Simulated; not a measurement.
Set up this calculation, as the native input.

| Item | Value |
| --- | --- |
| Task | single point |
| Functional | PBEsol |
| Potentials or basis | built-in PAW |
| Cutoff | 420 eV (not typed: the program's choice for these potentials) |
| k mesh | 7 × 7 × 7 |
| Occupations | fermi-dirac, width 0.05 eV |
| Spin | collinear spin, ferromagnetic start |
| Starting moments | [0.4434782609, 2.9565217391] μB |
| Fixed moment | 3.4 μB |

Crystal: MnRh.

```
CELL_PARAMETERS angstrom
3.04400 0.00000 0.00000
0.00000 3.04400 0.00000
0.00000 0.00000 3.04400
ATOMIC_POSITIONS crystal
Rh 0.50000 0.50000 0.50000
Mn 0.00000 0.00000 0.00000
```

These files were run (other wordings do the same):

input.yaml

```yaml
crystal:
  lattice:
    - [3.044, 0.0, 0.0]
    - [0.0, 3.044, 0.0]
    - [0.0, 0.0, 3.044]
  atoms:
    - { symbol: Rh, position: [0.5, 0.5, 0.5], spin: 0.4434782609 }
    - { symbol: Mn, position: [0.0, 0.0, 0.0], spin: 2.9565217391 }
hamiltonian:
  xc: pbesol
  pseudopotentials: { kind: paw }
magnetization:
  spin_polarized: true
  initial_magnetization: 3.4
  spin_locking: { lock_magnetization: hard }
kpoints:
  mp_grid: { grid: [7, 7, 7] }
scf:
  occupations: { method: fermi_dirac, width: 0.05 }
  lower_state_search: "off"
output:
  forces: true
  stress: true
  eigenvalues: true
```

Potentials or basis: built-in PAW.

Run with:

```sh
$ dft run input.yaml --threads 2 --pin off --max-ram 5632MiB --backend cpu --events-out ev --progress --plain --runs-dir out
```

It gave:

| Item | Value |
| --- | --- |
| Pressure | -13.4 GPa |
| Net moment | 3.40 μB per cell |
| Absolute moment | 3.53 μB per cell |
| Site moments | Rh +0.17; Mn +3.16 μB |

Caveat: the total moment is fixed, so each spin has its own Fermi level; the PAW data sets come from PBE, with cores solved anew for the run's functional, which leaves a small shift of forces and pressure; the thresholds are loose for stress.

Run time: 1.4 s on 2 threads of Arm Neoverse V2, with other jobs on the host, peak memory 0.28 GiB.
